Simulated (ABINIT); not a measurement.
# Ir (Fm-3m) in ABINIT: settings compared, part 2 of 2

ABINIT 10.8.3 (patched build). Earlier steps stand in the parts before.

**5. Equation of state, rPW86PBE**

Input file run.abi:

```
ndtset 7
getwfk -1
scalecart1 3*0.9795861087
scalecart2 3*0.9864848297
scalecart3 3*0.9932883884
scalecart4 3*1.0000000000
scalecart5 3*1.0066227096
scalecart6 3*1.0131594038
scalecart7 3*1.0196128224

pp_dirpath "./"
pseudos "Ir.GGA_PBE-JTH.xml"

acell 3*1.0 Angstrom
rprim
     0.0000000000     1.9156000000     1.9156000000
     1.9156000000     0.0000000000     1.9156000000
     1.9156000000     1.9156000000     0.0000000000
ntypat 1
znucl 77
natom 1
typat 1
xred
     0.0000000000     0.0000000000     0.0000000000

ecut 17.0
pawecutdg 34.0

kptopt 1
ngkpt 12 12 12
nshiftk 1
shiftk 0.0 0.0 0.0

ixc -144130

nband 12
occopt 3
tsmear 0.00183747

nstep 100
tolvrs 1.0e-9

iomode 3
prtwf 1
prtden 0
prteig 0
prtebands 0
enunit 2
```

Potentials or basis: JTH PAW PBE v2.0.

Run with:

```sh
abinit run.abi > log 2>&1
```

run.abo:

```text
.Version 10.8.3 of ABINIT
 DATASET    1 : space group Fm -3 m (#225); Bravais cF (face-center cubic)
================================================================================
 Values of the parameters that define the memory need for DATASET  1.
     intxc =       0    ionmov =       0      iscf =      17    lmnmax =      18
     lnmax =       6     mgfft =      20  mpssoang =       3    mqgrid =    3001
     natom =       1  nloc_mem =       2    nspden =       1   nspinor =       1
    nsppol =       1      nsym =      48    n1xccc =       1    ntypat =       1
    occopt =       3   xclevel =       2
       mpw =         310          nfft =        8000          nkpt =          72
 PAW method is used; the additional fine FFT grid is defined by:
   mgfftf=        30    nfftf =     27000
================================================================================
================================================================================
[... 71 lines left out ...]
 DATASET    7 : space group Fm -3 m (#225); Bravais cF (face-center cubic)
================================================================================
 Values of the parameters that define the memory need for DATASET  7.
     intxc =       0    ionmov =       0      iscf =      17    lmnmax =      18
     lnmax =       6     mgfft =      20  mpssoang =       3    mqgrid =    3001
     natom =       1  nloc_mem =       2    nspden =       1   nspinor =       1
    nsppol =       1      nsym =      48    n1xccc =       1    ntypat =       1
    occopt =       3   xclevel =       2
       mpw =         347          nfft =        8000          nkpt =          72
 PAW method is used; the additional fine FFT grid is defined by:
   mgfftf=        30    nfftf =     27000
================================================================================
================================================================================

--------------------------------------------------------------------------------
------------- Echo of variables that govern the present computation ------------
--------------------------------------------------------------------------------
 -outvars: echo values of preprocessed input variables --------
            acell      1.8897261259E+00  1.8897261259E+00  1.8897261259E+00 Bohr
              amu      1.92220000E+02
             ecut      1.70000000E+01 Hartree
           enunit           2
           getwfk          -1
                       outvar_i_n : Printing only first  50 k-points.
              ixc     -144130
           jdtset        1    2    3    4    5    6    7
                       outvar_i_n : Printing only first  50 k-points.
         kptrlatt       12    0    0      0   12    0      0    0   12
          kptrlen1     6.01786661E+01
          kptrlen2     6.06024735E+01
          kptrlen3     6.10204348E+01
          kptrlen4     6.14327476E+01
          kptrlen5     6.18395988E+01
          kptrlen6     6.22411659E+01
          kptrlen7     6.26376171E+01
            natom           1
            nband          12
           ndtset           7
            ngfft          20      20      20
          ngfftdg          30      30      30
             nkpt          72
            nstep         100
             nsym          48
           ntypat           1
                       prtocc : prtvol=0, do not print more k-points.
           occopt           3
        pawecutdg      3.40000000E+01 Hartree
         pawxcdev           0
           prtden           0
        prtebands           0
           prteig           0
            rprim1     0.0000000000E+00  1.8764951498E+00  1.8764951498E+00
                       1.8764951498E+00  0.0000000000E+00  1.8764951498E+00
                       1.8764951498E+00  1.8764951498E+00  0.0000000000E+00
            rprim2     0.0000000000E+00  1.8897103398E+00  1.8897103398E+00
                       1.8897103398E+00  0.0000000000E+00  1.8897103398E+00
                       1.8897103398E+00  1.8897103398E+00  0.0000000000E+00
            rprim3     0.0000000000E+00  1.9027432368E+00  1.9027432368E+00
                       1.9027432368E+00  0.0000000000E+00  1.9027432368E+00
                       1.9027432368E+00  1.9027432368E+00  0.0000000000E+00
            rprim4     0.0000000000E+00  1.9156000000E+00  1.9156000000E+00
                       1.9156000000E+00  0.0000000000E+00  1.9156000000E+00
                       1.9156000000E+00  1.9156000000E+00  0.0000000000E+00
            rprim5     0.0000000000E+00  1.9282864625E+00  1.9282864625E+00
                       1.9282864625E+00  0.0000000000E+00  1.9282864625E+00
                       1.9282864625E+00  1.9282864625E+00  0.0000000000E+00
            rprim6     0.0000000000E+00  1.9408081539E+00  1.9408081539E+00
                       1.9408081539E+00  0.0000000000E+00  1.9408081539E+00
                       1.9408081539E+00  1.9408081539E+00  0.0000000000E+00
            rprim7     0.0000000000E+00  1.9531703226E+00  1.9531703226E+00
                       1.9531703226E+00  0.0000000000E+00  1.9531703226E+00
                       1.9531703226E+00  1.9531703226E+00  0.0000000000E+00
          spgroup         225
           tolvrs      1.00000000E-09
           tsmear      1.83747000E-03 Hartree
            typat      1
           useylm           1
                       outvars : Printing only first  50 k-points.
            znucl       77.00000

================================================================================

 chkinp: Checking input parameters for consistency, jdtset=   1.

 chkinp: Checking input parameters for consistency, jdtset=   2.
[... 39 lines left out ...]
 getcut : COMMENT -
  Note that boxcut > 2.2 ; recall that boxcut=Gcut(box)/Gcut(sphere) = 2
  is sufficient for exact treatment of convolution.
  Such a large boxcut is a waste : you could raise ecut
  e.g. ecut=   44.248003 Hartrees makes boxcut=2

--- Pseudopotential description ------------------------------------------------
- pspini: atom type   1  psp file is ./Ir.GGA_PBE-JTH.xml
 Pseudopotential format is: paw10
 basis_size (lnmax)=  6 (lmn_size= 18), orbitals=   0   0   1   1   2   2
 Spheres core radius: rc_sph= 2.51065676
 Shapefunction is SIN type: shapef(r)=[sin(pi*r/rshp)/(pi*r/rshp)]**2
 Radius for shape functions =  2.20407242
 Compensation charge density is not taken into account in XC energy/potential

   5.25859805E+02                                ecore*ucvol(ha*bohr**3)
--------------------------------------------------------------------------------

[... 1245 lines left out ...]
-Cartesian components of stress tensor (GPa)         [Pressure=  5.7422E+00 GPa]
- sigma(1 1)= -5.74216703E+00  sigma(3 2)=  0.00000000E+00
- sigma(2 2)= -5.74216703E+00  sigma(3 1)=  0.00000000E+00
- sigma(3 3)= -5.74216703E+00  sigma(2 1)=  0.00000000E+00

== END DATASET(S) ==============================================================
================================================================================

 -outvars: echo values of variables after computation  --------
            acell      1.8897261259E+00  1.8897261259E+00  1.8897261259E+00 Bohr
           etotal1    -7.6975535166E+01
           etotal2    -7.6978923220E+01
           etotal3    -7.6981614611E+01
           etotal4    -7.6983690316E+01
           etotal5    -7.6985215407E+01
           etotal6    -7.6986241639E+01
           etotal7    -7.6986829482E+01
            fcart1    -0.0000000000E+00 -0.0000000000E+00 -0.0000000000E+00
            fcart2    -0.0000000000E+00 -0.0000000000E+00 -0.0000000000E+00
            fcart3    -0.0000000000E+00 -0.0000000000E+00 -0.0000000000E+00
            fcart4    -0.0000000000E+00 -0.0000000000E+00 -0.0000000000E+00
            fcart5    -0.0000000000E+00 -0.0000000000E+00 -0.0000000000E+00
            fcart6    -0.0000000000E+00 -0.0000000000E+00 -0.0000000000E+00
            fcart7    -0.0000000000E+00 -0.0000000000E+00 -0.0000000000E+00
            rprim1     0.0000000000E+00  1.8764951498E+00  1.8764951498E+00
                       1.8764951498E+00  0.0000000000E+00  1.8764951498E+00
                       1.8764951498E+00  1.8764951498E+00  0.0000000000E+00
[... 17 lines left out ...]
                       1.9531703226E+00  1.9531703226E+00  0.0000000000E+00
           strten1    -1.9747678739E-03 -1.9747678739E-03 -1.9747678739E-03
                       0.0000000000E+00  0.0000000000E+00  0.0000000000E+00
           strten2    -1.5855694289E-03 -1.5855694289E-03 -1.5855694289E-03
                       0.0000000000E+00  0.0000000000E+00  0.0000000000E+00
           strten3    -1.2415393653E-03 -1.2415393653E-03 -1.2415393653E-03
                       0.0000000000E+00  0.0000000000E+00  0.0000000000E+00
           strten4    -9.3494149724E-04 -9.3494149724E-04 -9.3494149724E-04
                       0.0000000000E+00  0.0000000000E+00  0.0000000000E+00
           strten5    -6.5986741221E-04 -6.5986741221E-04 -6.5986741221E-04
                       0.0000000000E+00  0.0000000000E+00  0.0000000000E+00
           strten6    -4.1207126311E-04 -4.1207126311E-04 -4.1207126311E-04
                       0.0000000000E+00  0.0000000000E+00  0.0000000000E+00
           strten7    -1.9517229030E-04 -1.9517229030E-04 -1.9517229030E-04
                       0.0000000000E+00  0.0000000000E+00  0.0000000000E+00
 Calculation completed.
```

What came out:

```yaml
Equilibrium_volume: "15.19 Å³/atom (rough: see the caveat)"
Bulk_modulus: 295 GPa (rough)
```

Energy against volume, from the lowest point:
| volume (Å³/atom) | energy (meV/atom) |
| --- | --- |
| 13.215 | 307.33 |
| 13.496 | 215.14 |
| 13.778 | 141.90 |
| 14.059 | 85.42 |
| 14.340 | 43.92 |
| 14.621 | 16.00 |
| 14.902 | 0.00 |

Caveat: pressures at fixed basis lie under the slope of the energies; the minimum lies near or beyond the end of the volumes run; the PAW data sets were made with another functional, which shifts forces and pressure a little; the atomic spheres overlap.

**6. Overview**

| task | level | spin | cutoff (eV) | fine-grid cutoff | gap on the mesh (eV) | pressure (GPa) |
| --- | --- | --- | --- | --- | --- | --- |
| band structure | revPBE | SOC, no magnetisation | 463 | 925.187 eV | none | 16.0 |
| equation of state | BP86+D3 | off | 463 | 925.187 eV | - | - |
| band structure | SCAN | off | 544 | 1088.46 eV | none | -8.0 |
| equation of state | rPW86PBE | off | 463 | 925.187 eV | - | - |

Alike in all rows: potentials or basis JTH PAW PBE v2.0; cell as given; k mesh 12 × 12 × 12; smearing fermi-dirac 0.05 eV.

Caveats: the PAW data sets were made with another functional, which shifts forces and pressure a little (some runs); pressures at fixed basis lie under the slope of the energies (some runs); the atomic spheres overlap (some runs); so large a pressure means that the cell lies far from this level's equilibrium, or that cutoff or potentials fall short (some runs); the potentials were made for another functional, which shifts forces and pressure (some runs); spin-orbit coupling is left out, which moves the levels of the heavy elements (some runs).

Total energies depend on the potentials used, so only differences within one code and one set of settings carry meaning.
